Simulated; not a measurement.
TiPbO₃ single point

Input file of the program:

```yaml
crystal:
  lattice:
    - [3.92527064, 0.0, 0.0]
    - [0.0, 7.85054128, 0.0]
    - [0.0, 0.0, 4.17764686]
  atoms:
    - { symbol: Pb, position: [0.0, 0.0, 0.0] }
    - { symbol: Pb, position: [0.0, 0.5, 0.0] }
    - { symbol: Ti, position: [0.5, 0.25, 0.5382] }
    - { symbol: Ti, position: [0.5, 0.75, 0.5382] }
    - { symbol: O, position: [0.5, 0.25, 0.113] }
    - { symbol: O, position: [0.5, 0.75, 0.113] }
    - { symbol: O, position: [0.5, 0.0, 0.615] }
    - { symbol: O, position: [0.5, 0.5, 0.615] }
    - { symbol: O, position: [0.0, 0.25, 0.615] }
    - { symbol: O, position: [0.0, 0.75, 0.615] }
  symmetry: { tolerance: 0.0003 }
kpoints:
  mp_grid: { grid: [7, 4, 6], shift: [0, 0, 0] }
  band_path:
    path:
      - [0.0, 0.0, 0.0]
      - [-0.5, 0.0, 0.0]
      - [-0.5, -1.0, 0.0]
      - [0.0, 0.0, 0.0]
      - [0.0, 0.0, -0.5]
      - [-0.5, 0.0, -0.5]
      - [-0.5, -1.0, -0.5]
      - [0.0, 0.0, -0.5]
      - [-0.5, 0.0, 0.0]
      - [-0.5, 0.0, -0.5]
      - [-0.5, -1.0, 0.0]
    npoints: 6
magnetization:
  spin_polarized: false
scf:
  occupations: { method: fermi_dirac }
  lower_state_search: "off"
  max_iter: 200
hamiltonian:
  pseudopotentials: { kind: paw }
  xc: pbe
  hubbard:
    projectors: all-electron-ortho-atomic
    sites: [{ species: Ti, l: d, u: 5.7, j: 0.55 }]
basis:
  ecutwfc: 420
  fft_grid_basis: typed
output:
  forces: true
  stress: true
  eigenvalues: true
  bader: true
  populations: true
  elf: true
  write_potential: true
  volumetric_format: npy
  dos:
    e_range: [-12, 8]
    de: 0.05
    projected: { site_lists: { O: [O], Pb: [Pb], Ti: [Ti] } }
checkpoint:
  read: saved_state
```

The run starts from an earlier solution of this cell. 

Excerpt of what it printed:

```
SCF iter   1: F=—  Δρ=4.10e-3  dr2=2.11e-3
SCF iter   2: F=—  Δρ=2.14e-3  dr2=5.34e-4
SCF iter   3: F=—  Δρ=8.39e-4  dr2=1.32e-4
SCF iter   4: F=—  Δρ=5.69e-5  dr2=3.53e-6
SCF iter   5: F=—  Δρ=3.34e-5  dr2=1.24e-6
SCF iter   6: F=—  Δρ=1.95e-5  dr2=4.60e-7
SCF iter   7: F=-32216.2297 eV  Δρ=3.33e-6  dr2=1.90e-8
Free energy (F): -32216.2297 eV
Harris-Foulkes:  -32216.2297 eV  (|F-HF|=1.40e-8)
Internal energy: -32216.2297 eV  (E = F + TS)
E sigma→0 (E₀):  -32216.2297 eV
Entropy (-TS):    0.0000 eV (-0.000 meV/atom)
Fermi energy:    11.4652 eV
--- Per-component energies (eV) ---
  E_band       = -378.7637
  E_kinetic    = 2169.2523
  E_local      = -5423.0858  (includes V_loc(G=0)·N_el)
  E_nonlocal   = 990.9141
  E_hartree    = 2080.9211
  E_xc         = -1085.4406
  E_vxc        = -1081.3097  (∫ρ·V_xc dr)
  E_hubbard    = 8.3463  (on-site DFT+U / exact-exchange correction)
  E_vhub       = 5.8869  (the Hubbard potential's part of the band-sum identity)
  E_paw        = -23840.6734  (= ΣΔE_a)
  E_vpaw       = -1202.2772  (= ΣTr[D̂ρ^β])
  E_aug_tail   = 0.0150  (compensation charges beyond the density's cutoff)
  E_ewald      = -7116.4787
  E_smearing   =  0.0000  (= −TS)
--- Forces (eV/Å), atoms counted from 1 ---
  atom   1  Pb     0.0000     0.0000    -0.0605
  atom   2  Pb     0.0000     0.0000    -0.0605
  atom   3  Ti     0.0000     0.0000     0.3798
  atom   4  Ti     0.0000     0.0000     0.3798
  atom   5  O      0.0000     0.0000    -0.5105
  atom   6  O      0.0000     0.0000    -0.5105
  atom   7  O      0.0000     0.0000     0.0957
  atom   8  O      0.0000     0.0000     0.0957
  atom   9  O      0.0000     0.0000     0.0957
  atom  10  O      0.0000     0.0000     0.0957
--- Stress (GPa, compression-positive) ---
        3.0420       0.0000       0.0000
        0.0000       3.0417       0.0000
        0.0000       0.0000       5.0242
  P = ⅓ Tr σ = 3.7026 GPa (37.026 kbar)
--- Löwdin populations: 10 sites ---
  site symbol       q [e]
     0     Pb     13.0790
     1     Pb     13.0790
     2     Ti     10.4920
     3     Ti     10.4920
     4      O      6.7047
     5      O      6.7047
     6      O      6.7741
     7      O      6.7741
     8      O      6.7741
     9      O      6.7741
  spilling = 0.0040 (of n_electrons = 88.0000)
--- Bader charges: 10 sites ---
  site symbol  charge [e]  shift [e]
     0     Pb      1.3643     0.0001
     1     Pb      1.3643     0.0001
     2     Ti      2.3753     0.0053
     3     Ti      2.3753     0.0053
     4      O     -1.2038     0.0033
     5      O     -1.2038     0.0033
     6      O     -1.2679     0.0010
     7      O     -1.2679     0.0010
     8      O     -1.2679     0.0010
     9      O     -1.2679     0.0010
```

Origin: a database entry at a rescaled volume.

Timing: the run behind this (10 atoms in its input) needed 2 min on one thread (processor not recorded). The program was a development build.
